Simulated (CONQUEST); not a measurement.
Crystal: SnS.

```
CELL_PARAMETERS angstrom
3.98700 0.00000 0.00000
0.00000 4.33400 0.00000
0.00000 0.00000 11.20000
ATOMIC_POSITIONS crystal
Sn 0.75044 0.87357 0.87733
Sn 0.25581 0.37851 0.61899
Sn 0.74607 0.62687 0.38143
Sn 0.25227 0.11504 0.11992
S 0.74190 0.52677 0.15252
S 0.24503 0.01606 0.34550
S 0.73995 0.96751 0.64773
S 0.26062 0.48079 0.85623
```

The cell isn't the ideal one: atoms moved at random, drawn with an rms of 0.05 Å.

Program: CONQUEST 1.3. Alike in all runs: task single point; level PBE; no spin polarisation; cell atoms moved at random, drawn with an rms of 0.05 Å. Hardware: 1 thread of Intel(R) Xeon(R) Platinum 8488C (Sapphire Rapids), with other jobs on the host.

Q: Order these runs on this cell by their wall time, lowest first.
A. potentials or basis PseudoDojo NC PBE, SZ, linear scaling with L range 16 bohr, grid cutoff 120 Ha; smearing none (density matrix without k points); solver linear scaling; SCF tolerance 1e-05
B. potentials or basis PseudoDojo NC PBE, SZ, grid cutoff 120 Ha; k mesh 7 × 6 × 3; smearing fermi-dirac 0.05 eV; solver diagonalisation; SCF tolerance 1e-06
C. potentials or basis PseudoDojo NC PBE, DZP, grid cutoff 80 Ha; k mesh 7 × 6 × 3; smearing fermi-dirac 0.05 eV; solver diagonalisation; SCF tolerance 1e-06

A: B (24 s), C (85 s), A (230 s).

Caveats: the atomic basis is small (some runs); the density matrix is cut off at a finite range, which raises the energy and shifts forces and pressure (some runs).
